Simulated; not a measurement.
A sound run on KEuS2 (R-3m), free moments from the typed start (DFT, PBE, PAW with the program's default frozen-core files, scalar-relativistic):

```yaml
crystal:
  lattice:
    - [2.04905, 1.1830195691, 7.2737333333]
    - [-2.04905, 1.1830195691, 7.2737333333]
    - [0.0, -2.3660391382, 7.2737333333]
  atoms:
    - { symbol: K, position: [0.0, 0.0, 0.0] }
    - { symbol: Eu, position: [0.5, 0.5, 0.5], spin: 7.0 }
    - { symbol: S, position: [0.23536, 0.23536, 0.23536] }
    - { symbol: S, position: [0.76464, 0.76464, 0.76464] }
magnetization:
  spin_polarized: true
kpoints:
  mp_grid: { grid: [10, 10, 10] }
scf:
  occupations: { method: fermi_dirac, width: 0.05 }
hamiltonian:
  xc: pbe
  pseudopotentials: { kind: paw }
output:
  forces: true
  stress: true
  eigenvalues: true
  populations: true
```

It converged in 13 iterations. Site moments (μB): K1 -0.01, Eu2 6.30, S3 -0.18, S4 -0.18. Cell moment 6.00 μB. Pressure 1.96 GPa.

The input is then changed, output keys apart:

```diff
+  mixing: { preconditioner: none }
+  n_extra_bands: 8
-  xc: pbe
+  xc: pbesol
```

Task: What happens?

Result: The calculation finished and met its thresholds. Free energy -11956.8994 eV against -12114.8952 eV (not comparable, since the functional, the files or the filling changed), cell moment 6.00 μB, pressure -0.46 GPa.
```
basis.fft_grid_basis auto: the FFT boxes are laid along the combinations [[1, -1, 0], [0, 1, 0], [0, -1, 1]] of the cell's own vectors, 4.098, 7.649 and 4.098 Å long. The dense box has 30×54×30 points. Along the cell's own vectors, as sized, it would have 54×54×54, 3.24 times as many. Of the 12 symmetry operations that the crystal satisfies within crystal.symmetry.tolerance (time reversal apart; o …
Eu: projections on atomic orbitals take those of the free atom [Kr 4d10] 4f7 5s2 5p6 5d0 6s2, of charge +0.00 (hamiltonian.pseudopotentials.projection_atoms); the dataset's partial waves leave at most 1.0e-3 of an orbital's norm unspanned inside its sphere
scf.n_extra_bands = 8 over 19 filled bands (N_el = 38.0): the run solves 27 bands
Engine: dft
Pseudopotentials: kind: paw
Pseudopotential: K, paw, valence charge 9, recommended cutoff 420 eV (normal), K.paw
Pseudopotential: Eu, paw, valence charge 17, recommended cutoff 420 eV (normal), Eu.paw
Pseudopotential: S, paw, valence charge 6, recommended cutoff 420 eV (normal), S.paw
Functional definition: PBEsol
  exchange = pbesol_x
  correlation = pbesol_c
Crystal: 4 atoms, lattice volume = 105.792 Å³
Basis set: ecut = 420 eV, 2029 PW (Γ), FFT grids on a1−a2, a2, −a2+a3, exchange–correlation on 60×108×60 points (8 copies of the dense FFT grid, shifted against one another)
Bands: 27, of which v1, the nominal top of the filled ones, is band 19 counted from 1 (18 counted from 0)
Symmetry: 12 space group operations
Space group: R-3m (ITA 166), of the structure as read, at distance tolerance 4.7e-5 Å
[...]
       -0.335650       0.000000      -0.000000
        0.000000      -0.335650       0.000000
       -0.000000       0.000000      -0.701650
  P = ⅓ Tr σ = -0.4577 GPa (-4.577 kbar)
--- Band table (eV; the first three rows and the last of 232) ---
  k-point 0 ↑: bands = ["-34.4520", "-22.7086", "-13.1581", "-12.9626", "-12.9626", "-6.4416", "-6.2290", "-6.2290", "-5.1679", "-4.1213", "3.2187", "4.4686", "4.4686", "5.0671", "5.1835", "5.1835", "5.7589", "5.7700", "5.7700", "5.7867", "6.6012", "6.7171", "6.7171", "9.7690", "9.8002", "9.8002", "10.0356"]
  k-point 1 ↑: bands = ["-34.4509", "-22.7068", "-13.1496", "-12.9947", "-12.9685", "-6.4292", "-6.2664", "-6.2341", "-5.0758", "-4.1659", "3.3304", "4.3763", "4.4981", "5.0466", "5.1271", "5.1722", "5.7586", "5.7718", "5.7747", "5.7907", "6.4233", "6.5727", "6.6072", "9.7033", "10.0135", "10.0262", "10.3286"]
  k-point 2 ↑: bands = ["-34.4478", "-22.7022", "-13.1284", "-13.0756", "-12.9841", "-6.3957", "-6.3504", "-6.2475", "-4.8567", "-4.2696", "3.5925", "4.2321", "4.5690", "4.6352", "5.1375", "5.1970", "5.7458", "5.7766", "5.7937", "5.8002", "6.0501", "6.3941", "6.4595", "9.4471", "10.4066", "10.5509", "10.9478"]
  k-point 115 ↓: bands = ["-31.6316", "-22.7128", "-11.1623", "-10.8738", "-10.8738", "-6.5537", "-6.2335", "-6.2335", "-4.9419", "-4.4638", "3.7083", "4.5264", "4.5264", "4.6679", "5.6606", "5.6606", "9.8847", "10.2850", "10.2850", "10.3185", "10.3931", "10.4285", "10.4285", "10.4327", "10.5272", "10.5272", "11.3242"]
--- Löwdin populations: 4 sites ---
  site symbol       q [e]    m [muB]
     0      K      8.2547    -0.0025
     1     Eu     16.8251     6.4757
     2      S      6.4019    -0.2464
     3      S      6.4019    -0.2464
  spilling = 0.003065 (of n_electrons = 38.000000)
```

Of two timed runs behind this (inputs of 4 atoms), the shorter took 39 s of wall time and the longer 57 s, on 2 threads of Arm Neoverse V1. Launch command: `dft run input.yaml --threads 2 --pin off --max-ram 6144MiB --backend cpu --events-out ev --progress --plain --runs-dir out`. The hosts were shared, so the times are rough. The program was a development build.
